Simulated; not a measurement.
B2W: the effect of functional

B2W:

```xyz
3
Lattice="3.0792 0.0000 0.0000 -1.5396 2.6667 0.0000 0.0000 0.0000 3.1098" Properties=species:S:1:pos:R:3 pbc="T T T"
W     0.0000    0.0000    0.0000
B     1.5396    0.8889    1.5549
B     0.0000    1.7778    1.5549
```

The cell isn't the ideal one: volume scaled by 1.06.

Alike in all runs:

| Quantity | Value |
| --- | --- |
| Program | unnamed code |
| Task | single point |
| Potentials or basis | all-electron LAPW, scalar-relativistic |
| Basis error allowed | 0.002 eV/atom |
| k mesh | 10 × 10 × 9 |
| Occupations | fermi-dirac, width 0.05 eV |
| Spin | no spin polarisation |

Q: One run gave: pressure 5.5 GPa. Which functional did it use?
A. PBEsol
B. r2SCAN
C. LDA

A: A.

```tsv
functional	cutoff	pressure (GPa)
LDA	277 eV (chosen from the basis error)	-1.2
PBEsol	274 eV (chosen from the basis error)	5.5
r2SCAN	274 eV (chosen from the basis error)	7.9
```

The runs don't all hold the same shells in valence.

Wall-clock times with 3 atoms in the input: PBEsol single point, 16 s; LDA single point, 18 s; r2SCAN single point, 20 s. They ran on 2 threads of Intel Xeon at 2.5 GHz (Skylake/Cascade Lake). This isn't a like-for-like benchmark. The hosts were shared, and the program was a development build.
